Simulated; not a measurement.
Computed with DFT PBE, scalar-relativistic, plane waves, PAW. All cells share a 420 eV cutoff and Γ-centred k meshes spaced at most about 0.3 Å⁻¹ (about 0.25 or finer for metals, 2π included). No spin polarisation.

Temperature and zero-point effects are left out.

Task: Which of these relaxed structures of Cr2B is the lowest in energy?
1. Space group P6/mmm (No. 191), hexagonal, a = 3.859 Å, c = 2.319 Å. Cr is surrounded by 5 Cr at 2.23–2.32 Å and 6 B at 2.51 Å; B has 2 B at 2.32 Å and 12 Cr at 2.51 Å.
2. Space group P4/mmm (No. 123), tetragonal, a = 3.459 Å, c = 2.638 Å. Cr has 4 B at 2.17 Å, 4 Cr at 2.45 Å and 2 Cr at 2.64 Å; B is surrounded by 8 Cr at 2.17 Å and 2 B at 2.64 Å.

Result: 2. The other, cell 1, lies 263 meV/atom higher. Counting B atoms around Cr (those within 1.25 times the shortest such distance or 1.15 times the sum of covalent radii): cell 2 has Cr 4; cell 1 has Cr 6. Both come from invented guesses. The lowest form computed isn't among them: it has space group Fddd (No. 70), 9.4 Å³/atom, is reached from a Materials Project cell and lies 0.69 eV/atom below the best shown. Even the lowest of the cells shown lies +0.31 eV/atom against the elements.

A magnetic state wasn't ruled out in cells without spin, among them P6/mmm. Cells relaxed within their symmetry can be saddle points. Some structure types and database cells were kept out of the candidates from the start, so a known form may be missing.
